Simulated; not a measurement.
The system is SnS.

```xyz
2
Lattice="0.0000 2.9000 2.9000 2.9000 0.0000 2.9000 2.9000 2.9000 0.0000" Properties=species:S:1:pos:R:3 pbc="T T T"
Sn    2.9000    2.9000    2.9000
S     0.0000    0.0000    0.0000
```

Measurements of this composition are mostly on another form, of space group No. 62.

* Program: an electronic-structure code
* Task: relaxation of cell and atoms
* Functional: revPBE
* Dispersion: D4
* Potentials or basis: all-electron LAPW, scalar-relativistic
* Basis error allowed: 0.001 eV/atom
* k mesh: 8 × 8 × 8
* Occupations: fermi-dirac, width 0.05 eV
* Spin: no spin polarisation

At the start: volume 24.39 Å³/atom.

Q: How do energy, volume and symmetry change on relaxing?

A: Over 4 steps the energy falls by 2.2 meV/atom and the volume is 23.85 Å³/atom (-2.2 %); space group Fm-3m (No. 225, to 0.05 Å).

The path:
| step | energy change (eV) | largest force (eV/Å) | volume (Å³) |
| --- | --- | --- | --- |
| 1 | 0.0000 | 0.0000 | 48.78 |
| 2 | -0.0036 | 0.0000 | 47.20 |
| 3 | -0.0044 | 0.0000 | 47.69 |
| 4 | -0.0044 | 0.0000 | 47.69 |

Final structure:
```xyz
2
Lattice="0.0000 2.8783 2.8783 2.8783 0.0000 2.8783 2.8783 2.8783 0.0000" Properties=species:S:1:pos:R:3 pbc="T T T"
Sn    2.8783    2.8783    2.8783
S     0.0000    0.0000    0.0000
```

The revPBE+D4 cell relaxation behind this (2 atoms in its input) took 12 s of wall time on one thread of Arm Neoverse V2, with a peak memory of 0.28 GiB. The command was `dft run input.yaml --threads 1 --pin off --max-ram 3072MiB --backend cpu --events-out ev --progress --plain --runs-dir out`. The host was shared, and the program was a development build.
